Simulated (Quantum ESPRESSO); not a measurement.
Here is a Quantum ESPRESSO 7.5 calculation.

Contents of pw.in:

```
&CONTROL
  calculation = 'vc-relax'
  prefix = 'pwscf'
  outdir = './tmp'
  pseudo_dir = './pseudo'
  tprnfor = .true.
  tstress = .true.
  disk_io = 'low'
  nstep = 40
  forc_conv_thr = 0.0004
  etot_conv_thr = 1d-05
/
&SYSTEM
  ibrav = 0
  A = 3.086
  nat = 3
  ntyp = 2
  ecutwfc = 45
  ecutrho = 360
  nbnd = 19
  occupations = 'smearing'
  smearing = 'fd'
  degauss = 0.00367493
/
&ELECTRONS
  conv_thr = 6d-10
  electron_maxstep = 120
  mixing_beta = 0.3
/
&IONS
  ion_dynamics = 'bfgs'
/
&CELL
  cell_dynamics = 'bfgs'
  press = 0
  press_conv_thr = 0.3
/
ATOMIC_SPECIES
Nb    92.9064 nb_pbesol_v1.uspp.F.UPF
B     10.8100 b_pbesol_v1.4.uspp.F.UPF
CELL_PARAMETERS alat
   1.0000000000    0.0000000000    0.0000000000
  -0.5000000000    0.8660254038    0.0000000000
   0.0000000000    0.0000000000    1.0712896954
ATOMIC_POSITIONS alat
Nb     0.0000000000    0.0000000000    0.0000000000
B      0.5000000000    0.2886751346    0.5356448477
B     -0.0000000001    0.5773502692    0.5356448477
K_POINTS automatic
10 10 8 0 0 0
HUBBARD {ortho-atomic}
U Nb-4d 5.0
```

Potentials or basis: GBRV 1.5 PBEsol.

Launch:

```console
$ OMP_NUM_THREADS=1 mpirun -n 2 pw.x -nk 2 -in pw.in > pw.out
```

(1) Estimate the relaxed volume.

(2) Estimate the band gap on the k mesh.

(3) What does it give for the relaxed cell?

## Answers

(1) 9.15 Å³/atom.

(2) none (metal or under the smearing width).

(3) a = 3.090 Å, b = 3.090 Å, c = 3.320 Å, α = 90.00°, β = 90.00°, γ = 120.00°.

Caveat: U without spin polarisation on a metal has little footing; the U is typed as a test and isn't derived for this compound.

The PBEsol+U cell relaxation behind this (3 atoms in its input) took 33 s (wall time) on 2 MPI ranks of Intel Xeon 6975P-C (Granite Rapids). The host was shared, so the time is rough.
